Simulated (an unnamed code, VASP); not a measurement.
**Two plane-wave programs on AlHO2**

```xyz
16
Lattice="9.4210 0.0000 0.0000 0.0000 2.8450 0.0000 0.0000 0.0000 4.4010" Properties=species:S:1:pos:R:3 pbc="T T T"
Al    8.0587    0.7113    0.1985
Al    1.3623    2.1338    4.2025
Al    6.0728    2.1338    2.3990
Al    3.3482    0.7113    2.0020
H     0.8253    0.7113    1.8022
H     8.5957    2.1338    2.5988
H     3.8852    2.1338    4.0027
H     5.5358    0.7113    0.3983
O     1.8738    0.7113    3.1335
O     7.5472    2.1338    1.2675
O     2.8367    2.1338    0.9330
O     6.5843    0.7113    3.4680
O     0.5012    0.7113    0.8670
O     8.9198    2.1338    3.5340
O     4.2093    2.1338    3.0675
O     5.2117    0.7113    1.3335
```

Alike in both runs: task electric field gradients; functional PBE; k mesh 3 × 7 × 5; occupations fermi-dirac, width 0.02 eV; no spin polarisation.

```csv
,VASP,unnamed code
version,VASP 6.6.1,unnamed code
potentials or method,"VASP PAW PBE potentials, release 64 (Al, H, O)","plane-wave PAW, scalar-relativistic"
plane-wave cutoff (eV),520,420
valence electrons in the cell,64,64
```

|  | VASP | unnamed code | unnamed code less VASP |
| --- | --- | --- | --- |
| gap on the k mesh at the Fermi level (eV) | 5.75 | 5.76 | +0.004 |
| pressure (GPa) | 6.7 | 6.8 | +0.16 |
| largest component of the traceless stress (GPa) | 1.54 | 1.20 | -0.336 |
| rms of the force components (eV/Å) | 0.214 | 0.183 | -0.0312 |
| Vzz of the field gradient on the site that differs most (V/Å²) | 82.3 | 84.6 | +2.30 |

Atom by atom the forces differ by 0.033 eV/Å (rms over components).

Caveats: an odd mesh through Γ misses points on the zone boundary, where band edges often lie. Expect the measured gap to be larger: semilocal functionals such as PBE lack the derivative discontinuity.

How long it took:

|  | VASP | unnamed code |
| --- | --- | --- |
| wall time | not given | 7.5 s |
| run on | 1 core | 1 thread |
| processor | Intel Xeon Platinum 8488C (Sapphire Rapids) | AMD EPYC 7R13 (Zen 3) |
| launch command | `mpirun -np 1 vasp_std > vasp.out` | `dft run input.yaml --threads 1 --pin off --max-ram 2560MiB --backend cpu --events-out ev --progress --plain --runs-dir out` |

Each time is that of a single run on a shared host, so it is rough. A run may also have computed things that aren't shown. The unnamed code was a development build.
